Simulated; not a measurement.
K$_{2}$Se (Fm-3m): the size of the finite step

```xyz
3
Lattice="0.0000 3.8048 3.8048 3.8048 0.0000 3.8048 3.8048 3.8048 0.0000" Properties=species:S:1:pos:R:3 pbc="T T T"
K     1.9024    1.9024    1.9024
K     5.7073    5.7073    5.7073
Se    0.0000    0.0000    0.0000
```

Computed, not measured; unless marked otherwise by PBEsol, PAW on the program's default frozen-core files (fitted under PBE), scalar-relativistic. k mesh 6×6×6, strains of ±0.008, fixed occupations, cutoff 420 eV. The cell was relaxed by PAW under this functional.

(1) Elastic constants come from stresses at strains of ±0.008 (two-point stencil): C11 = 30.8, C12 = 10.8, C44 = 8.0 GPa. What does an amplitude of 0.0002 give?

Results:

(1) C11 = 30.8, C12 = 10.7, C44 = 8.0 GPa. Nothing moves by 1 %. Steps under 0.001 aren't safe in general, since the basis can change from cell to cell and the noise grows as 1/δ.

Known limits: frozen-core PAW files fitted under PBE, their cores solved anew for the functional of the run.

Of two timed runs behind this (PBEsol elastic-constant; inputs of 3 atoms), the shorter needed 20 s of wall time and the longer 21 s, on 2 threads of Arm Neoverse V2. The hosts were shared, and the program was a development build.
